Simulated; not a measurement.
**Relativity in AgBr**

```xyz
2
Lattice="0.0000 2.8922 2.8922 2.8922 0.0000 2.8922 2.8922 2.8922 0.0000" Properties=species:S:1:pos:R:3 pbc="T T T"
Ag    0.0000    0.0000    0.0000
Br    2.8922    2.8922    2.8922
```

Atom numbers follow the list: Ag1, Br2.

Structure from Materials Project entry mp-23231 (possibly hypothetical), not relaxed further.

One fixed cell is solved with r²SCAN by full-potential LAPW under different relativistic treatments. Pressure is positive in compression.

Settings: a Γ-centred 7×7×7 k mesh, Fermi–Dirac smearing of 0.02 eV, basis error target 1 meV/atom, no spin polarisation.

```
                                             setting  P (GPa)  gap on the k mesh (eV)
                                 scalar-relativistic     0.02                    1.37
                                    non-relativistic        ?                       ?
scalar-relativistic, inner shells corrected to Dirac     0.02                    1.37
```

(1) Fill in "gap on the k mesh (eV)" for the row "non-relativistic".

(2) What belongs in the row "non-relativistic", column "P (GPa)"?

Results:

(1) 2.32.

(2) 1.99.

Time and hardware: 3 timed runs behind this (inputs of 2 atoms) took 6.4 to 28 s of wall time each, on one thread of Arm Neoverse N1 (where recorded). Some hosts were shared, so the times are rough. The program was a development build.
